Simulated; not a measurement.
The system is MnNi3.

```
Ni Mn
1.0
     3.59300    0.00000    0.00000
     0.00000    3.59300    0.00000
     0.00000    0.00000    3.59300
Ni Mn
3 1
Cartesian
  1.7965 1.7965 0.0000
  1.7965 0.0000 1.7965
  0.0000 1.7965 1.7965
  0.0000 0.0000 0.0000
```

* Program: an electronic-structure code
* Task: relaxation of cell and atoms
* Functional: LDA
* Potentials or basis: built-in PAW
* Cutoff: 420 eV (not typed: the program's choice for these potentials)
* k mesh: 5 × 5 × 5
* Occupations: fermi-dirac, width 0.05 eV
* Spin: collinear spin, ferromagnetic start
* Starting moments: [1.0, 1.0, 1.0, 4.0] μB

At the start: volume 11.60 Å³/atom.

**Question.** Where does the relaxation end?

**Answer.** It ends after 6 steps and the volume is 10.31 Å³/atom (-11.1 %); space group Pm-3m (No. 221, to 0.05 Å); moment 3.80 μB per cell.

Step by step:
```tsv
step	energy change (eV)	largest force (eV/Å)	volume (Å³)
1	0.0000	0.0000	46.38
2	-0.2961	0.0000	43.37
3	-0.3646	0.0000	40.67
4	-0.3698	0.0000	41.30
5	-0.3700	0.0000	41.23
6	-0.3673	0.0000	41.23
```

Final structure:
```
Ni Mn
1.0
     3.45456    0.00000    0.00000
     0.00000    3.45456    0.00000
     0.00000    0.00000    3.45456
Ni Mn
3 1
Direct
  0.50000 0.50000 0.00000
  0.50000 0.00000 0.50000
  0.00000 0.50000 0.50000
  0.00000 0.00000 0.00000
```

Caveat: the plane-wave basis is chosen anew once the cell has moved, so the energies of steps on either side of that aren't comparable; the PAW data sets come from PBE, with cores solved anew for the run's functional, which leaves a small shift of forces and pressure.

Run time: the LDA cell relaxation behind this (4 atoms in its input) took 23 s of wall time on 2 threads of Intel Xeon at 2.7 GHz, with a peak memory of 0.38 GiB. The command was `dft run input.yaml --threads 2 --pin off --max-ram 5632MiB --backend cpu --events-out ev --progress --plain --runs-dir out`. The host was shared, so the time is rough. The program was a development build.
